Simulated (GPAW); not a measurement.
Input of a GPAW 26.7.0 run:

File run.py:

```python
import numpy as np
from ase.dft.bandgap import bandgap
from ase.io import read, write
from ase.units import GPa
from gpaw import GPAW, PW
from gpaw.spinorbit import soc_eigenstates

atoms = read('POSCAR')

calc = GPAW(mode=PW(800),
            xc='MGGA_X_R2SCAN+MGGA_C_R2SCAN',
            kpts={'size': (6, 6, 6), 'gamma': True},
            occupations={'name': 'fermi-dirac', 'width': 0.05},
            nbands=21,
            convergence={'density': 1e-05, 'energy': 1e-05},
            maxiter=150,
            txt='gpaw.txt')
atoms.calc = calc
energy = atoms.get_potential_energy()
forces = atoms.get_forces()
stress = atoms.get_stress()
calc.write('gs.gpw')
write('result.traj', atoms)
print(f'Energy: {energy:.6f} eV')
print('Forces (eV/A):')
print(forces.round(4))
print('Stress (GPa):', (stress / GPa).round(3))
print('Fermi level:', round(calc.get_fermi_level(), 4), 'eV')
print(f'Gap: {bandgap(calc)[0]:.4f} eV, direct: {bandgap(calc, direct=True)[0]:.4f} eV')

path = atoms.cell.bandpath('GXWKGLUWLK,UX', npoints=80, eps=1e-4)
bs_calc = calc.fixed_density(kpts=path, symmetry='off', nbands=34,
                             convergence={'bands': 'CBM+6.0', 'eigenstates': 1e-6}, txt='bands.txt')
bs = bs_calc.band_structure()
bs.write('bs.json')
print(f'Gap on the path: {bandgap(bs_calc)[0]:.4f} eV')

soc = soc_eigenstates(bs_calc, theta=90, phi=45, ignore_xc_potential=True)
np.savetxt('soc_bands.dat', soc.eigenvalues(), fmt='%.4f')
mesh = soc_eigenstates('gs.gpw', theta=90, phi=45, ignore_xc_potential=True)
np.savetxt('soc_mesh.dat', mesh.eigenvalues(), fmt='%.4f')
print('Fermi level with spin-orbit coupling:', round(mesh.fermi_level, 4), 'eV')
```

File POSCAR:

```
LaS
1.0
    0.0000000000      2.9270000000      2.9270000000
    2.9270000000      0.0000000000      2.9270000000
    2.9270000000      2.9270000000      0.0000000000
La S
1 1
Direct
    0.0000000000      0.0000000000      0.0000000000
    0.5000000000      0.5000000000      0.5000000000
```

Potentials or basis: GPAW PAW data sets (gpaw-data 1.2.1), pw.

Run with:

```bash
$ OMP_NUM_THREADS=1 python run.py
```

Problem. Predict the pressure.

Solution. 1.6 GPa.

Problem. What does it give for the band gap along the path?

Solution. None (metal or under the smearing width).

Levels at the corners of the path, in eV from the Fermi level:
```
point  band 14  band 15  band 16  band 17  band 18  band 19  band 20  band 21
    Γ    -3.76    -3.76    -3.76     0.00     0.00     0.00     0.00     0.10
    X    -3.89    -3.74    -3.74    -2.06    -2.06     1.73     1.73     1.75
    W    -4.41    -4.16    -4.16     0.36     0.36     0.39     0.39     1.76
    K    -4.59    -4.28    -4.28    -0.65    -0.65     1.50     1.50     1.64
    Γ    -3.76    -3.76    -3.76     0.00     0.00     0.00     0.00     0.10
    L    -5.34    -5.32    -5.32     1.16     1.16     1.55     1.55     1.57
    U    -4.59    -4.28    -4.28    -0.65    -0.65     1.50     1.50     1.64
    W    -4.41    -4.16    -4.16     0.36     0.36     0.39     0.39     1.76
    L    -5.34    -5.32    -5.32     1.16     1.16     1.55     1.55     1.57
    K    -4.59    -4.28    -4.28    -0.65    -0.65     1.50     1.50     1.64
    U    -4.59    -4.28    -4.28    -0.65    -0.65     1.50     1.50     1.64
    X    -3.89    -3.74    -3.74    -2.06    -2.06     1.73     1.73     1.75
```

Caveat: one-centre terms of the f shell are cut off; spin-orbit coupling was added after a scalar SCF, so levels and gaps hold it while energy, forces, pressure and moments don't; this program's spin-orbit splittings come out too wide for heavy elements; the PAW data sets were made with another functional, which shifts forces and pressure a little.

Time and hardware: a run of the r2SCAN band structure behind this (2 atoms in its input) took 6.5 min of wall time on one thread of Arm Neoverse V1. The host was shared, so the time is rough.
